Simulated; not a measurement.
Theory: DFT PBE+D3(BJ), scalar-relativistic, plane waves, PAW. All cells share a 420 eV cutoff and Γ-centred k meshes spaced at most about 0.3 Å⁻¹ (about 0.25 or finer for metals, 2π included). No spin polarisation.

These are static total energies at zero pressure.

**Question.** Which of these relaxed structures of InAs is the lowest in energy?
A.

```cif
data_structure
_symmetry_space_group_name_H-M 'P6_3/mmc'
_symmetry_Int_Tables_number 194
_cell_length_a 4.4531
_cell_length_b 4.4531
_cell_length_c 6.7951
_cell_angle_alpha 90.000
_cell_angle_beta 90.000
_cell_angle_gamma 120.000
_cell_volume 116.69
loop_
_atom_site_label
_atom_site_type_symbol
_atom_site_symmetry_multiplicity
_atom_site_Wyckoff_symbol
_atom_site_fract_x
_atom_site_fract_y
_atom_site_fract_z
_atom_site_occupancy
In1 In 2 b 0.00000 0.00000 0.75000 1
As1 As 2 c 0.66667 0.33333 0.75000 1
```

B.

```cif
data_structure
_symmetry_space_group_name_H-M 'P-6m2'
_symmetry_Int_Tables_number 187
_cell_length_a 4.7312
_cell_length_b 4.7312
_cell_length_c 2.9109
_cell_angle_alpha 90.000
_cell_angle_beta 90.000
_cell_angle_gamma 120.000
_cell_volume 56.43
loop_
_atom_site_label
_atom_site_type_symbol
_atom_site_symmetry_multiplicity
_atom_site_Wyckoff_symbol
_atom_site_fract_x
_atom_site_fract_y
_atom_site_fract_z
_atom_site_occupancy
In1 In 1 a 0.00000 0.00000 0.00000 1
As1 As 1 e 0.66667 0.33333 0.00000 1
```

C.

```cif
data_structure
_symmetry_space_group_name_H-M 'F-43m'
_symmetry_Int_Tables_number 216
_cell_length_a 6.1122
_cell_length_b 6.1122
_cell_length_c 6.1122
_cell_angle_alpha 90.000
_cell_angle_beta 90.000
_cell_angle_gamma 90.000
_cell_volume 228.34
loop_
_atom_site_label
_atom_site_type_symbol
_atom_site_symmetry_multiplicity
_atom_site_Wyckoff_symbol
_atom_site_fract_x
_atom_site_fract_y
_atom_site_fract_z
_atom_site_occupancy
In1 In 4 d 0.25000 0.25000 0.75000 1
As1 As 4 a 0.00000 0.00000 0.00000 1
```

**Answer.** C. The next of these, B, lies 0.39 eV/atom higher. Forms: C zinc blende type, F-43m; B P-6m2; A P6_3/mmc. Counting As atoms around In (those within 1.25 times the shortest such distance or 1.15 times the sum of covalent radii): C has In 4; B has In 3; A has In 3. Origin: A and B, invented; C, reached from a cell as deposited in COD, among other starts.

Cells relaxed within their symmetry can be saddle points. Some candidate types were left out of the draw beforehand, so a known form may be missing.
